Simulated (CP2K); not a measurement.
The system is TlBr.

```
CELL_PARAMETERS angstrom
3.98000 0.00000 0.00000
0.00000 3.98000 0.00000
0.00000 0.00000 3.98000
ATOMIC_POSITIONS crystal
Tl 0.00000 0.00000 0.00000
Br 0.50000 0.50000 0.50000
```

Base run:

- Program: CP2K 2026.2
- Functional: revPBE
- Potentials or basis: POTENTIAL_UZH Tl GTH-PBE-q13, Br GTH-PBE-q7; TZVP-MOLOPT-PBE-GTH basis
- Density cutoff: 9184 eV
- k mesh: 7 × 7 × 7
- Occupations: fermi-dirac, width 0.05 eV
- Spin: no spin polarisation

Its results: pressure 2.8 GPa.

**Question.** After a change of settings the same cell gave: pressure 4.4 GPa. Which change was it?
A. functional from revPBE to LDA
B. functional from revPBE to PBEsol
C. functional from revPBE to OLYP
D. functional from revPBE to PBE

**Answer.** C.

Caveats: the potentials were made for another functional, which shifts forces and pressure; the basis of atomic orbitals isn't converged, which shifts pressures, moduli and gaps.

Cost: 7 timed runs behind this (inputs of 2 atoms) took 20 to 49 s of wall time each (median 22 s), on one thread of Arm Neoverse V2. Of these: LDA band structure, 20 s; OLYP band structure, 24 s. Each time covers all that its run computed. The hosts were shared, so the times are rough.
